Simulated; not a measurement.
Barrier of one jump, Li in BP

Computed with DFT PBE, scalar-relativistic, plane waves, PAW. (420 eV cutoff, 2×2×2 k-mesh, shifted by half a step, Gaussian smearing of 0.02 eV, no spin polarisation)

Host crystal, relaxed:

```cif
data_structure
_symmetry_space_group_name_H-M 'P 1'
_symmetry_Int_Tables_number 1
_cell_length_a 3.1997
_cell_length_b 3.1997
_cell_length_c 5.3056
_cell_angle_alpha 90.000
_cell_angle_beta 90.000
_cell_angle_gamma 120.000
_cell_volume 47.04
loop_
_atom_site_label
_atom_site_type_symbol
_atom_site_fract_x
_atom_site_fract_y
_atom_site_fract_z
_atom_site_occupancy
B1 B 0.66667 0.33333 0.50038 1
B2 B 0.33333 0.66667 0.00038 1
P1 P 0.66667 0.33333 0.87462 1
P2 P 0.33333 0.66667 0.37462 1
```

In a supercell of 32 host sites with charge +1, interstitial Li hops to an equivalent place, moving 2.65 Å between the relaxed ends. Climbing-image nudged elastic band at fixed cell with images 0 (start) to 6 (end), the path measured over all atoms, converged to 0.05 eV/Å; the order of the saddle wasn't checked, and the small cell leaves errors of about a tenth of an eV.

Supercell rows in host cell vectors: -2 -1 -1; 2 1 -1; 0 -2 1. Li was set at (0.000, 0.000, 0.167) of the host cell.

At the relaxed start Li has 2 B at 2.06 Å, 1 B at 2.07 Å, 3 P at 2.25 Å, 1 P at 2.40 Å, 2 P at 2.41 Å.

Question: How high is the barrier, and where does the atom pass?

Answer: 1.61 eV at image 3, where Li has 2 B at 1.96 Å, 1 B at 1.97 Å, 3 P at 2.01 Å.

Cost: 1 run of about 6.4 core-minutes, on Arm Neoverse V2 (shared hosts).